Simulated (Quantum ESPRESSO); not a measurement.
TiTeSe:

```
Te Se Ti
1.0
     3.68513    0.00000    0.00000
    -1.84256    3.19141    0.00000
     0.00000    0.00000    6.63475
Te Se Ti
1 1 1
Direct
  0.66667 0.33333 0.25167
  0.33333 0.66667 0.76962
  0.00000 0.00000 0.97872
```

The cell comes from a database or a generator and needn't be the stable form of this composition.

```yaml
Program: Quantum ESPRESSO 7.5
Task: single point
Functional: PBEsol
Potentials_or_basis: GBRV 1.5 PBEsol
Cutoff: 612 eV
Density_cutoff: 4898 eV
k_mesh: 8 × 8 × 4
Occupations: fermi-dirac, width 0.05 eV
Spin: no spin polarisation
```

On this cell: pressure -2.6 GPa; largest force 0.091 eV/Å; band gap on the k mesh none (metal or under the smearing width).

The same run follows on a disturbed copy (atoms moved at random, drawn with an rms of 0.05 Å):

```
Te Se Ti
1.0
     3.68513    0.00000    0.00000
    -1.84256    3.19141    0.00000
     0.00000    0.00000    6.63475
Te Se Ti
1 1 1
Cartesian
  1.8613 1.0821 1.6462
  0.0069 2.0533 5.0594
  0.0641 -0.0014 6.5181
```

Question: What does the disturbed cell give?

Answer: The energy (extrapolated to zero smearing) moves by +14.8 meV/atom; pressure -2.8 GPa; largest force 0.766 eV/Å; band gap on the k mesh none (metal or under the smearing width).

Forces on the atoms (eV/Å):
```
Te   0.063 -0.154  0.294
Se   0.109  0.280  0.442
Ti  -0.172 -0.126 -0.735
```

Stress tensor (GPa, compression positive):
```
-3.85 -0.01 -0.08
-0.01 -3.10 -1.34
-0.08 -1.34 -1.53
```

Caveats: this functional lacks dispersion, which binds the layers, so the pressure and a relaxed spacing across them are unreliable (some runs).

Time and hardware: of two timed runs behind this (PBEsol single point; inputs of 3 atoms), the shorter needed 35 s of wall time and the longer 83 s, on 2 MPI ranks of Arm Neoverse V1. Launch command of the longer: `OMP_NUM_THREADS=1 mpirun -n 2 pw.x -nk 2 -in pw.in > pw.out`. The hosts were shared with other jobs, which can slow a run.
